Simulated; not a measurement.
# PtRh: the cost of one run

Method: DFT PBE, scalar-relativistic, plane waves, PAW.

5 further runs of the same task are left out: 1 that didn't finish, 4 set aside as unsound or not needed. Runs told in other sessions of the task aren't counted.

### Step 1. Starting point

The structure is trigonal, space group R-3m (No. 166). The conventional cell has a = 2.741 Å, b = 2.741 Å, c = 13.429 Å, α = 90.00°, β = 90.00°, γ = 120.00°. Pt (site symmetry -3m) is surrounded by 6 Pt at 2.74 Å and 6 Rh at 2.74 Å. Around Rh (site symmetry -3m) lie 6 Rh at 2.74 Å and 6 Pt at 2.74 Å.

Coordinates:

```cif
data_structure
_symmetry_space_group_name_H-M 'P 1'
_symmetry_Int_Tables_number 1
_cell_length_a 4.7477
_cell_length_b 4.7477
_cell_length_c 4.7477
_cell_angle_alpha 33.551
_cell_angle_beta 33.551
_cell_angle_gamma 33.551
_cell_volume 29.11
loop_
_atom_site_label
_atom_site_type_symbol
_atom_site_fract_x
_atom_site_fract_y
_atom_site_fract_z
_atom_site_occupancy
Pt1 Pt 0.00000 0.00000 0.00000 1
Rh1 Rh 0.50000 0.50000 0.50000 1
```

The cell is the database one, not relaxed. At PBE, an earlier run found 5.27 GPa for this cell of 14.557 Å³/atom (14×14×14 mesh), a metal on this mesh. The cell is compressed at this level.

### Step 2. Bands on a fine mesh, Fermi surface

input.yaml reads:

```yaml
crystal:
  lattice:
    - [1.3702611431, 0.7911206398, 4.4762416082]
    - [-1.3702611431, 0.7911206398, 4.4762416082]
    - [0.0, -1.5822412796, 4.4762416082]
  atoms:
    - { symbol: Pt, position: [0.0, 0.0, 0.0] }
    - { symbol: Rh, position: [0.5, 0.5, 0.5] }
basis:
  ecutwfc: 420
  ecutrho_ratio: 4
kpoints:
  mp_grid: { grid: [14, 14, 14] }
hamiltonian:
  xc: pbe
scf:
  occupations: { method: gaussian, width: 0.05 }
output:
  forces: true
  stress: true
  eigenvalues: true
  eigenstates:
    nscf_kmesh: { grid: [26, 26, 26] }
    de_dk: true
    e_range: [-2.5, 2.5]
  write_density: true
  write_potential: true
  elf: true
  volumetric_format: npy
```

Launch:

```sh
$ dft run input.yaml --threads 4 --pin off --max-ram 9216MiB --backend cpu --events-out ev --progress --plain --runs-dir out
```

What time and memory should one allow on 4 threads of Arm Neoverse V1, shared host?

About 15 s, with a peak of 0.83 GiB.
